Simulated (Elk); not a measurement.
**BeS: single point with PBE**

The system is BeS.

```
S Be
1.0
     0.00000    2.42500    2.42500
     2.42500    0.00000    2.42500
     2.42500    2.42500    0.00000
S Be
1 1
Direct
  0.75000 0.75000 0.75000
  0.00000 0.00000 0.00000
```

* Program: Elk 11.2.3 (patched build)
* Task: single point
* Functional: PBE
* Potentials or basis: APW+lo
* rgkmax: 8
* k mesh: 9 × 9 × 9
* Occupations: fermi-dirac, width 0.05 eV
* Spin: no spin polarisation

The band gap on the k mesh is 3.22 eV, indirect (least direct gap 5.73 eV).

Levels at points of the mesh, in eV from the valence-band top:
```csv
k point,band 2,band 3,band 4,band 5,band 6,band 7
"(0.00, 0.00, 0.00)",0.00,0.00,0.00,5.73,5.73,5.73
```

Wall time 14 s on 2 threads of AMD EPYC 9R45 (Zen 5) (shared host), peak memory 0.08 GiB.

Caveat: an odd mesh through Γ misses points on the zone boundary, where band edges often lie; some core charge leaks from the spheres.
